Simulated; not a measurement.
Crystal: InP.

```
CELL_PARAMETERS angstrom
0.00000 2.76883 2.76883
2.76883 0.00000 2.76883
2.76883 2.76883 0.00000
ATOMIC_POSITIONS crystal
In 0.00000 0.00000 0.00000
P 0.50000 0.50000 0.50000
```

Measurements of this composition are mostly on another form, of space group No. 216.

* Program: an electronic-structure code
* Task: relaxation of cell and atoms
* Functional: RPBE
* Dispersion: D3(BJ)
* Potentials or basis: built-in PAW
* Cutoff: 420 eV (not typed: the program's choice for these potentials)
* k mesh: 8 × 8 × 8
* Occupations: fermi-dirac, width 0.05 eV
* Spin: no spin polarisation

At the start: volume 21.23 Å³/atom.

Task: How do energy, volume and symmetry change on relaxing?

Result: It ends after 6 steps and the volume is 17.47 Å³/atom (-17.7 %); space group Fm-3m (No. 225, to 0.05 Å).

The path:
```
step  energy change (eV)  largest force (eV/Å)  volume (Å³)
   1              0.0000                0.0000        42.45
   2             -0.4303                0.0000        36.54
   3             -0.4526                0.0000        34.23
   4             -0.4584                0.0000        35.00
   5             -0.4585                0.0000        34.94
   6             -0.4560                0.0000        34.94
```

Final structure:
```
In P
1.0
     0.00000    2.59471    2.59471
     2.59471    0.00000    2.59471
     2.59471    2.59471    0.00000
In P
1 1
Direct
  0.00000 0.00000 0.00000
  0.50000 0.50000 0.50000
```

Caveat: the volume moved by over 15 %; the plane-wave basis is chosen anew once the cell has moved, so the energies of steps on either side of that aren't comparable; pairwise dispersion overbinds metals, which lowers pressure and volume; the PAW data sets come from PBE, with cores solved anew for the run's functional, which leaves a small shift of forces and pressure.

Cost: the RPBE+D3(BJ) cell relaxation behind this (2 atoms in its input) needed 3.5 s on 2 threads of Arm Neoverse V2, with a peak memory of 0.31 GiB. Launch command: `dft run input.yaml --threads 2 --pin off --max-ram 5632MiB --backend cpu --events-out ev --progress --plain --runs-dir out`. The host was shared, and the program was a development build.
